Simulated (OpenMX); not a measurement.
# GaN (P6_3mc) in OpenMX: further runs

One crystal, GaN, is run at these levels: PBE; tasks: band structure.

All numbers are computed with OpenMX 3.8.5; they aren't measurements. Logs are shortened: lines on timing, memory, paths and dates and some standing lists are left out, and cuts for length are marked.

**Experimental background.**

“Studying electronic properties in GaN without electrical contacts using γ-γ vs e−-γ Perturbed Angular Correlations”, 2019, pmc:6823545 quotes, for a bulk crystal of GaN: band gap 3.503 ± 0.005 eV (direct).

The runs below are set against these values where they give the same quantity.

## 1. The crystal as given

Symmetry: P6_3mc, No. 186, hexagonal system. The conventional cell has a = 3.180 Å, b = 3.180 Å, c = 5.166 Å, α = 90.00°, β = 90.00°, γ = 120.00°. Ga (site symmetry 3m) has 4 N at 1.94 to 1.95 Å as nearest neighbours. Around N (site symmetry 3m) lie 4 Ga at 1.94 to 1.95 Å.

## 2. Band structure, PBE

GaN.dat reads:

```
System.CurrrentDirectory             ./
System.Name                          GaN
DATA.PATH                            ./DFT_DATA13
level.of.stdout                      1
level.of.fileout                     1
Species.Number                       2
<Definition.of.Atomic.Species
  Ga  Ga7.0-s3p2d2           Ga_PBE13
  N   N6.0-s2p2d1            N_PBE13
Definition.of.Atomic.Species>

Atoms.Number                         4
Atoms.SpeciesAndCoordinates.Unit     FRAC
<Atoms.SpeciesAndCoordinates
    1  Ga    0.6666666667    0.3333333333    0.5000000000   6.500  6.500
    2  Ga    0.3333333333    0.6666666667    0.0000000000   6.500  6.500
    3  N     0.6666666667    0.3333333333    0.8750000000   2.500  2.500
    4  N     0.3333333333    0.6666666667    0.3750000000   2.500  2.500
Atoms.SpeciesAndCoordinates>

Atoms.UnitVectors.Unit               Ang
<Atoms.UnitVectors
     3.1800000000    0.0000000000    0.0000000000
    -1.5900000000    2.7539607840    0.0000000000
     0.0000000000    0.0000000000    5.1660000000
Atoms.UnitVectors>

scf.XcType                           GGA-PBE
scf.SpinPolarization                 off
scf.ElectronicTemperature            580.226
scf.energycutoff                     500.0
scf.maxIter                          100
scf.EigenvalueSolver                 band
scf.Kgrid                            11 11 5
scf.Mixing.Type                      rmm-diisk
scf.Init.Mixing.Weight               0.05
scf.Min.Mixing.Weight                0.001
scf.Max.Mixing.Weight                0.3
scf.Mixing.History                   25
scf.Mixing.StartPulay                8
scf.criterion                        1.0e-8
scf.stress.tensor                    on
MD.Type                              nomd
Band.dispersion                      on
Band.Nkpath                          9
<Band.kpath
    8   0.000000  0.000000  0.000000    0.500000  0.000000  0.000000  G M
    5   0.500000  0.000000  0.000000    0.333333  0.333333  0.000000  M K
   10   0.333333  0.333333  0.000000    0.000000  0.000000  0.000000  K G
    5   0.000000  0.000000  0.000000    0.000000  0.000000  0.500000  G A
    8   0.000000  0.000000  0.500000    0.500000  0.000000  0.500000  A L
    5   0.500000  0.000000  0.500000    0.333333  0.333333  0.500000  L H
   10   0.333333  0.333333  0.500000    0.000000  0.000000  0.500000  H A
    5   0.500000  0.000000  0.500000    0.500000  0.000000  0.000000  L M
    5   0.333333  0.333333  0.000000    0.333333  0.333333  0.500000  K H
Band.kpath>
```

Potentials or basis: OpenMX 2013 PBE set, Ga7.0-s3p2d2, N6.0-s2p2d1, grid cutoff 500 Ry.

On the command line:

```bash
$ openmx GaN.dat -nt 1 > GaN.std
```

GaN.out:

```text
Required cutoff energy (Ryd) for 3D-grids = 500.0000
      Used cutoff energy (Ryd) for 3D-grids = 472.2713, 472.2713, 507.4454
  Num. of grids of a-, b-, and c-axes = 36, 36, 70

  Num.Grid1.    36
  Num.Grid2.    36
  Num.Grid3.    70

  Cell_Volume =    305.306310371344 (Bohr^3)
  GridVol     =      0.003365369382 (Bohr^3)
  Cell vectors (bohr) of the grid cell (gtv)
    gtv_a =  0.166925795658,  0.000000000000,  0.000000000000
    gtv_b = -0.083462897829,  0.144561979585,  0.000000000000
    gtv_c =  0.000000000000,  0.000000000000,  0.139461777957
    |gtv_a| =  0.166925795658
    |gtv_b| =  0.166925795656
    |gtv_c| =  0.139461777957

***********************************************************

***********************************************************
                  SCF history at MD= 1
***********************************************************

   SCF=   1  NormRD=  1.000000000000  Uele= -22.247004273761
   SCF=   2  NormRD=  3.471254286905  Uele= -22.198811460787
   SCF=   3  NormRD=  3.438244478776  Uele= -22.196136688170
   SCF=   4  NormRD=  1.759122835091  Uele= -22.070847575049
   SCF=   5  NormRD=  0.793417337740  Uele= -22.014544383592
   SCF=   6  NormRD=  0.518376587359  Uele= -22.008245787977
   SCF=   7  NormRD=  0.378367350960  Uele= -22.011465863212
   SCF=   8  NormRD=  0.273410537549  Uele= -22.013030879948
   SCF=   9  NormRD=  0.028686055374  Uele= -22.003760141232
   SCF=  10  NormRD=  0.004804265375  Uele= -21.996508808412
   SCF=  11  NormRD=  0.000775679324  Uele= -21.993537871635
   SCF=  12  NormRD=  0.000024422088  Uele= -21.993450648390
   SCF=  13  NormRD=  0.000006122113  Uele= -21.993434613346
   SCF=  14  NormRD=  0.000001066629  Uele= -21.993436900093
   SCF=  15  NormRD=  0.000000063032  Uele= -21.993437883952
   SCF=  16  NormRD=  0.000000006193  Uele= -21.993437926502
   SCF=  17  NormRD=  0.000000000806  Uele= -21.993437929640

***********************************************************
        Total energy (Hartree) at MD = 1
***********************************************************

  Uele.        -21.993437929640

  Ukin.        188.692695183201
  UH0.       -2457.040952579399
  UH1.           0.072828234395
  Una.         -51.220607937047
  Unl.        -124.032983359807
  Uxc0.        -18.699828110594
  Uxc1.        -18.699828110594
  Ucore.      2306.927204677047
  Uhub.          0.000000000000
  Ucs.           0.000000000000
  Uzs.           0.000000000000
  Uzo.           0.000000000000
  Uef.           0.000000000000
  UvdW           0.000000000000
  Utot.       -174.001472002798

  Note:
[... 19 lines left out ...]
  (see also PRB 72, 045121(2005) for the energy contributions)

  Chemical potential (Hartree)      -0.191650390625

***********************************************************
           Eigenvalues (Hartree) of SCF KS-eq.
***********************************************************

   Chemical Potential (Hatree) =  -0.19165039062500
   Number of States            =  35.99999999999999
   Eigenvalues
              Up-spin           Down-spin

   kloop=0
   k1=  -0.45454 k2=  -0.45455 k3=  -0.40000

    1   -0.79526431189986  -0.79526431189986
    2   -0.79367906767437  -0.79367906767437
    3   -0.74065364421316  -0.74065364421316
    4   -0.73936104587578  -0.73936104587578
    5   -0.73757169791925  -0.73757169791925
    6   -0.73512811213328  -0.73512811213328
[... 16 lines left out ...]
   23    0.12107845642629   0.12107845642629
   24    0.13836864344834   0.13836864344834
   [... 40 higher levels ...]

   kloop=1
   k1=  -0.45454 k2=  -0.45455 k3=  -0.20000

    1   -0.79767535665934  -0.79767535665934
    2   -0.79356233765481  -0.79356233765481
    3   -0.74077326321429  -0.74077326321429
    4   -0.73944356590534  -0.73944356590534
    5   -0.73672829339968  -0.73672829339968
    6   -0.73475614876930  -0.73475614876930
[... 16 lines left out ...]
   23    0.14238165205354   0.14238165205354
   24    0.15419753876324   0.15419753876324
   [... 40 higher levels ...]

   [... 300 further k-points ...]

   kloop=302
   k1=   0.00000 k2=  -0.00000 k3=   0.00000

    1   -0.83009796405415  -0.83009796405415
    2   -0.79804520834467  -0.79804520834467
    3   -0.74301109329787  -0.74301109329787
    4   -0.74250594917378  -0.74250594917378
    5   -0.74236851722293  -0.74236851722293
    6   -0.74007436715655  -0.74007436715655
[... 16 lines left out ...]
   23    0.12949343596810   0.12949343596810
   24    0.16993661394570   0.16993661394570
   [... 40 higher levels ...]

***********************************************************
                   Mulliken populations
***********************************************************

  Total spin moment (muB)   0.000000000

                    Up spin      Down spin     Sum           Diff
      1   Ga      6.057670331  6.057670331  12.115340662   0.000000000
      2   Ga      6.057670331  6.057670331  12.115340662   0.000000000
[... 32 lines left out ...]
  d3z^2-r^2   1   -0.027202931 -0.027202931  -0.054405863   0.000000000
  dx^2-y^2    1   -0.007827058 -0.007827058  -0.015654115   0.000000000
  dxy         1   -0.007854508 -0.007854508  -0.015709017   0.000000000
  dxz         1   -0.008715260 -0.008715260  -0.017430521   0.000000000
  dyz         1   -0.008687022 -0.008687022  -0.017374044   0.000000000
   sum over m     -0.060286780 -0.060286780  -0.120573560   0.000000000
   sum over m+mul  4.924505155  4.924505155   9.849010311   0.000000000

    2   Ga          Up spin      Down spin     Sum           Diff
            multiple
  s           0    0.511261944  0.511261944   1.022523889   0.000000000
   sum over m      0.511261944  0.511261944   1.022523889   0.000000000
  s           1    0.012722042  0.012722042   0.025444084   0.000000000
   sum over m      0.012722042  0.012722042   0.025444084   0.000000000
  s           2   -0.008200222 -0.008200222  -0.016400444   0.000000000
   sum over m     -0.008200222 -0.008200222  -0.016400444   0.000000000
   sum over m+mul  0.515783765  0.515783765   1.031567529   0.000000000
  px          0    0.197632074  0.197632074   0.395264148   0.000000000
  py          0    0.197671705  0.197671705   0.395343409   0.000000000
  pz          0    0.191236846  0.191236846   0.382473692   0.000000000
   sum over m      0.586540625  0.586540625   1.173081249   0.000000000
  px          1    0.011033485  0.011033485   0.022066970   0.000000000
  py          1    0.011026165  0.011026165   0.022052330   0.000000000
  pz          1    0.008781136  0.008781136   0.017562271   0.000000000
   sum over m      0.030840786  0.030840786   0.061681572   0.000000000
   sum over m+mul  0.617381411  0.617381411   1.234762822   0.000000000
  d3z^2-r^2   0    0.995462136  0.995462136   1.990924271   0.000000000
  dx^2-y^2    0    0.996732685  0.996732685   1.993465370   0.000000000
  dxy         0    0.996803639  0.996803639   1.993607279   0.000000000
  dxz         0    0.997901328  0.997901328   1.995802657   0.000000000
  dyz         0    0.997892147  0.997892147   1.995784294   0.000000000
   sum over m      4.984791935  4.984791935   9.969583871   0.000000000
[... 15 lines left out ...]
  px          0    0.706144881  0.706144881   1.412289762   0.000000000
  py          0    0.706009567  0.706009567   1.412019134   0.000000000
  pz          0    0.704267045  0.704267045   1.408534091   0.000000000
   sum over m      2.116421493  2.116421493   4.232842987   0.000000000
  px          1   -0.004462562 -0.004462562  -0.008925124   0.000000000
  py          1   -0.004472552 -0.004472552  -0.008945104   0.000000000
  pz          1   -0.006118393 -0.006118393  -0.012236786   0.000000000
   sum over m     -0.015053507 -0.015053507  -0.030107014   0.000000000
   sum over m+mul  2.101367986  2.101367986   4.202735973   0.000000000
  d3z^2-r^2   0    0.002979810  0.002979810   0.005959620   0.000000000
  dx^2-y^2    0    0.002842211  0.002842211   0.005684422   0.000000000
  dxy         0    0.002842004  0.002842004   0.005684007   0.000000000
  dxz         0    0.002695434  0.002695434   0.005390868   0.000000000
  dyz         0    0.002689353  0.002689353   0.005378705   0.000000000
   sum over m      0.014048811  0.014048811   0.028097622   0.000000000
   sum over m+mul  0.014048811  0.014048811   0.028097622   0.000000000

    4    N          Up spin      Down spin     Sum           Diff
            multiple
  s           0    0.828139131  0.828139131   1.656278262   0.000000000
   sum over m      0.828139131  0.828139131   1.656278262   0.000000000
  s           1   -0.001226259 -0.001226259  -0.002452519   0.000000000
   sum over m     -0.001226259 -0.001226259  -0.002452519   0.000000000
   sum over m+mul  0.826912872  0.826912872   1.653825743   0.000000000
  px          0    0.706144881  0.706144881   1.412289762   0.000000000
  py          0    0.706009567  0.706009567   1.412019134   0.000000000
  pz          0    0.704267045  0.704267045   1.408534091   0.000000000
   sum over m      2.116421493  2.116421493   4.232842987   0.000000000
  px          1   -0.004462562 -0.004462562  -0.008925124   0.000000000
  py          1   -0.004472552 -0.004472552  -0.008945103   0.000000000
  pz          1   -0.006118393 -0.006118393  -0.012236786   0.000000000
   sum over m     -0.015053507 -0.015053507  -0.030107014   0.000000000
   sum over m+mul  2.101367986  2.101367986   4.202735973   0.000000000
  d3z^2-r^2   0    0.002979810  0.002979810   0.005959620   0.000000000
  dx^2-y^2    0    0.002842211  0.002842211   0.005684422   0.000000000
  dxy         0    0.002842004  0.002842004   0.005684007   0.000000000
  dxz         0    0.002695434  0.002695434   0.005390868   0.000000000
  dyz         0    0.002689353  0.002689353   0.005378705   0.000000000
   sum over m      0.014048811  0.014048811   0.028097622   0.000000000
   sum over m+mul  0.014048811  0.014048811   0.028097622   0.000000000

***********************************************************
       xyz-coordinates (Ang) and forces (Hartree/Bohr)
***********************************************************

<coordinates.forces
  4
    1    Ga     1.59000   0.91799   2.58300   0.000237418599 -0.000474480064 -0.002211987610
    2    Ga    -0.00000   1.83597   0.00000  -0.000237419868  0.000474481110 -0.002211987600
    3     N     1.59000   0.91799   4.52025   0.000267369988  0.000046557406  0.002173911432
    4     N    -0.00000   1.83597   1.93725  -0.000267368718 -0.000046558452  0.002173911431
coordinates.forces>

***********************************************************
       Fractional coordinates of the final structure
***********************************************************

     1     Ga     0.66666666670000   0.33333333330000   0.50000000000000
     2     Ga     0.33333333330000   0.66666666670000   0.00000000000000
     3      N     0.66666666670000   0.33333333330000   0.87500000000000
     4      N     0.33333333330000   0.66666666670000   0.37500000000000
```

It took 3.4 min on 1 thread of Arm Neoverse V2, shared host; peak memory 1.1 GiB.

Results:

| Quantity | Value |
| --- | --- |
| Free energy | -4734.8213 eV |
| Pressure | 9.2 GPa |
| Largest force | 0.117 eV/Å |
| Band gap on the k mesh | 2.40 eV, direct |
| Band gap along the path | 2.40 eV, direct |
| Mulliken charges | Ga +0.88; N -0.88 e |

Forces on the atoms (eV/Å):
```
Ga   0.012 -0.024 -0.114
Ga  -0.012  0.024 -0.114
N    0.014  0.002  0.112
N   -0.014 -0.002  0.112
```

Levels at the corners of the path, in eV from the valence-band top:
| point | band 14 | band 15 | band 16 | band 17 | band 18 | band 19 | band 20 | band 21 | band 22 | band 23 |
| --- | --- | --- | --- | --- | --- | --- | --- | --- | --- | --- |
| Γ | -1.09 | -1.09 | -0.03 | 0.00 | 0.00 | 2.40 | 4.85 | 9.53 | 9.97 | 9.98 |
| M | -5.36 | -4.33 | -2.83 | -2.32 | -1.02 | 5.15 | 5.95 | 6.45 | 9.17 | 10.62 |
| K | -5.41 | -5.41 | -3.10 | -3.10 | -2.74 | 5.20 | 8.34 | 8.34 | 8.63 | 10.45 |
| Γ | -1.09 | -1.09 | -0.03 | 0.00 | 0.00 | 2.40 | 4.85 | 9.53 | 9.97 | 9.98 |
| A | -3.91 | -0.57 | -0.57 | -0.57 | -0.57 | 4.72 | 4.72 | 8.76 | 8.76 | 10.64 |
| L | -6.70 | -2.00 | -2.00 | -1.97 | -1.97 | 4.56 | 4.56 | 8.23 | 8.23 | 10.28 |
| H | -6.25 | -4.29 | -4.29 | -1.55 | -1.55 | 6.86 | 6.86 | 7.52 | 7.52 | 9.45 |
| A|L | -3.91 | -0.57 | -0.57 | -0.57 | -0.57 | 4.72 | 4.72 | 8.76 | 8.76 | 10.64 |
| M|K | -5.36 | -4.33 | -2.83 | -2.32 | -1.02 | 5.15 | 5.95 | 6.45 | 9.17 | 10.62 |
| H | -6.25 | -4.29 | -4.29 | -1.55 | -1.55 | 6.86 | 6.86 | 7.52 | 7.52 | 9.45 |

Caveat: Mulliken charges move with the basis; the basis of atomic orbitals isn't converged, which shifts pressures, moduli and gaps.

## 3. Band structure, PBE, non-collinear spin, zero start, spin-orbit coupling

GaN.dat reads:

```
System.CurrrentDirectory             ./
System.Name                          GaN
DATA.PATH                            ./DFT_DATA13
level.of.stdout                      1
level.of.fileout                     1
Species.Number                       2
<Definition.of.Atomic.Species
  Ga  Ga7.0-s3p2d2           Ga_PBE13
  N   N6.0-s2p2d1            N_PBE13
Definition.of.Atomic.Species>

Atoms.Number                         4
Atoms.SpeciesAndCoordinates.Unit     FRAC
<Atoms.SpeciesAndCoordinates
    1  Ga    0.6666666667    0.3333333333    0.5000000000   6.500  6.500     0.00    0.00    0.00    0.00  0  off
    2  Ga    0.3333333333    0.6666666667    0.0000000000   6.500  6.500     0.00    0.00    0.00    0.00  0  off
    3  N     0.6666666667    0.3333333333    0.8750000000   2.500  2.500     0.00    0.00    0.00    0.00  0  off
    4  N     0.3333333333    0.6666666667    0.3750000000   2.500  2.500     0.00    0.00    0.00    0.00  0  off
Atoms.SpeciesAndCoordinates>

Atoms.UnitVectors.Unit               Ang
<Atoms.UnitVectors
     3.1800000000    0.0000000000    0.0000000000
    -1.5900000000    2.7539607840    0.0000000000
     0.0000000000    0.0000000000    5.1660000000
Atoms.UnitVectors>

scf.XcType                           GGA-PBE
scf.SpinPolarization                 nc
scf.SpinOrbit.Coupling               on
scf.ElectronicTemperature            580.226
scf.energycutoff                     500.0
scf.maxIter                          100
scf.EigenvalueSolver                 band
scf.Kgrid                            7 7 5
scf.Mixing.Type                      rmm-diisk
scf.Init.Mixing.Weight               0.05
scf.Min.Mixing.Weight                0.001
scf.Max.Mixing.Weight                0.3
scf.Mixing.History                   25
scf.Mixing.StartPulay                8
scf.criterion                        1.0e-7
MD.Type                              nomd
Band.dispersion                      on
Band.Nkpath                          9
<Band.kpath
   17   0.000000  0.000000  0.000000    0.500000  0.000000  0.000000  G M
   10   0.500000  0.000000  0.000000    0.333333  0.333333  0.000000  M K
   20   0.333333  0.333333  0.000000    0.000000  0.000000  0.000000  K G
    9   0.000000  0.000000  0.000000    0.000000  0.000000  0.500000  G A
   17   0.000000  0.000000  0.500000    0.500000  0.000000  0.500000  A L
   10   0.500000  0.000000  0.500000    0.333333  0.333333  0.500000  L H
   20   0.333333  0.333333  0.500000    0.000000  0.000000  0.500000  H A
    9   0.500000  0.000000  0.500000    0.500000  0.000000  0.000000  L M
    9   0.333333  0.333333  0.000000    0.333333  0.333333  0.500000  K H
Band.kpath>
```

Potentials or basis: OpenMX 2013 PBE set, Ga7.0-s3p2d2, N6.0-s2p2d1, grid cutoff 500 Ry.

On the command line:

```bash
$ openmx GaN.dat -nt 1 > GaN.std
```

Run time: 8 min. Hardware: 1 thread of Arm Neoverse V2, shared host; peak memory 1.4 GiB.

The run converged. Its results:

```
Free energy             : -4734.8276 eV
Largest force           : 0.117 eV/Å
Band gap on the k mesh  : 2.39 eV, direct
Band gap along the path : 2.39 eV, direct
Net moment              : 0.00 μB per cell
Mulliken charges        : Ga +0.88; N -0.88 e
```

Forces in eV/Å, atoms in the order of the input:
```
Ga   0.012 -0.024 -0.114
Ga  -0.012  0.024 -0.114
N    0.014  0.002  0.112
N   -0.014 -0.002  0.112
```

Levels at the corners of the path, in eV from the valence-band top:
```tsv
point	band 32	band 33	band 34	band 35	band 36	band 37	band 38	band 39	band 40	band 41
Γ	-0.03	-0.01	-0.01	0.00	0.00	2.39	2.39	4.84	4.84	9.52
M	-2.83	-2.33	-2.33	-1.02	-1.02	5.15	5.15	5.95	5.95	6.45
K	-3.10	-3.10	-3.08	-2.74	-2.74	5.20	5.20	8.33	8.34	8.34
Γ	-0.03	-0.01	-0.01	0.00	0.00	2.39	2.39	4.84	4.84	9.52
A	-0.58	-0.56	-0.56	-0.56	-0.56	4.71	4.71	4.71	4.71	8.75
L	-2.02	-1.97	-1.97	-1.97	-1.97	4.56	4.56	4.56	4.56	8.23
H	-4.27	-1.56	-1.56	-1.55	-1.55	6.84	6.84	6.87	6.87	7.50
A|L	-0.58	-0.56	-0.56	-0.56	-0.56	4.71	4.71	4.71	4.71	8.75
M|K	-2.83	-2.33	-2.33	-1.02	-1.02	5.15	5.15	5.95	5.95	6.45
H	-4.27	-1.56	-1.56	-1.55	-1.55	6.84	6.84	6.87	6.87	7.50
```

Caveat: Mulliken charges move with the basis; total energies with and without spin-orbit coupling shouldn't be compared in this program; the basis of atomic orbitals isn't converged, which shifts pressures, moduli and gaps.

## 4. Against experiment

Step 2. Measured gap of GaN: 3.503 eV (direct; quoted in “Studying electronic properties in GaN without electrical contacts using γ-γ vs e−-γ Perturbed Angular Correlations”, 2019, pmc:6823545). This calculation gives 2.40 eV (-1.11 eV). Spin-orbit coupling on Ga is left out. The value is that of PBE in an atomic basis (OpenMX 2013 PBE set, Ga7.0-s3p2d2, N6.0-s2p2d1, grid cutoff 500 Ry), whose error adds to the functional's,, without temperature or zero-point motion. Semilocal functionals fall short of measured gaps as a rule.

Step 3. Measured gap of GaN: 3.503 eV (direct; quoted in “Studying electronic properties in GaN without electrical contacts using γ-γ vs e−-γ Perturbed Angular Correlations”, 2019, pmc:6823545). This calculation gives 2.39 eV (-1.11 eV). The value is that of PBE in an atomic basis (OpenMX 2013 PBE set, Ga7.0-s3p2d2, N6.0-s2p2d1, grid cutoff 500 Ry), whose error adds to the functional's,, without temperature or zero-point motion. Semilocal functionals fall short of measured gaps as a rule.
